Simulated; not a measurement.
Input, command and steps of a relaxation.

```yaml
crystal:
  lattice:
    - [1.4105103367, 0.8143585226, 4.891537936]
    - [-1.4105103367, 0.8143585226, 4.891537936]
    - [0.0, -1.6287170452, 4.891537936]
  atoms:
    - { symbol: Mo, position: [0.2425640922, 0.2425640922, 0.2425640922] }
    - { symbol: Mo, position: [0.7574359078, 0.7574359078, 0.7574359078] }
    - { symbol: "N", position: [0.0, 0.0, 0.0] }
basis:
  ecutwfc: 500
kpoints:
  mp_grid: { grid: [18, 18, 18] }
hamiltonian:
  xc: r2scan
scf:
  occupations: { method: gaussian, width: 0.1 }
output:
  forces: true
  stress: true
  eigenvalues: true
relax:
  adjacent_minimum: "off"
  f_tol: 0.01
  max_steps: 30
  cell: { stress_tol: 0.1, fix: [volume] }
```

```bash
dft run input.yaml --threads 1 --pin off --max-ram 2560MiB --backend cpu --events-out ev --progress --plain --runs-dir out
```

Level of theory: DFT r2SCAN, scalar-relativistic, plane waves, PAW.

The volume is held at 0.94 times that of the relaxed cell.

Of 4 frames 3 are shown, positions in Å and forces in eV/Å; the SCF threshold varies from step to step. Steps run on the plane waves of an earlier cell, with a Pulay correction in the pressure. The basis is chosen afresh for the last frame, the zero of the energies, and at times for earlier ones too; energy and pressure step there, also at an unchanged geometry.

```xyz
3
Lattice="1.4105 0.8144 4.8915 -1.4105 0.8144 4.8915 0.0000 -1.6287 4.8915" Properties=species:S:1:pos:R:3:forces:R:3 pbc="T T T" step=1 free_energy_over_end_meV_per_atom=0.22 pressure_GPa=23.14
Mo    0.0000    0.0000    3.5595    0.0000    0.0000   -0.1667
Mo    0.0000    0.0000   11.1151    0.0000    0.0000    0.1667
N     0.0000    0.0000    0.0000    0.0000    0.0000    0.0000
3
Lattice="1.4108 0.8146 4.8892 -1.4108 0.8146 4.8892 0.0000 -1.6291 4.8892" Properties=species:S:1:pos:R:3:forces:R:3 pbc="T T T" step=2 free_energy_over_end_meV_per_atom=0.12 pressure_GPa=22.83
Mo    0.0000    0.0000    3.5513    0.0000    0.0000    0.1163
Mo    0.0000    0.0000   11.1163    0.0000    0.0000   -0.1163
N     0.0000    0.0000    0.0000    0.0000    0.0000    0.0000
3
Lattice="1.4102 0.8142 4.8940 -1.4102 0.8142 4.8940 0.0000 -1.6283 4.8940" Properties=species:S:1:pos:R:3:forces:R:3 pbc="T T T" step=4 free_energy_over_end_meV_per_atom=0.00 pressure_GPa=22.94
Mo    0.0000    0.0000    3.5575    0.0000    0.0000   -0.0001
Mo    0.0000    0.0000   11.1244    0.0000    0.0000    0.0001
N     0.0000    0.0000    0.0000    0.0000    0.0000    0.0000
```

The run took 2.7 min on 1 thread of Intel(R) Xeon(R) Platinum 8259CL CPU @ 2.50GHz (Skylake/Cascade Lake), with other jobs on the host, peak memory 0.86 GiB.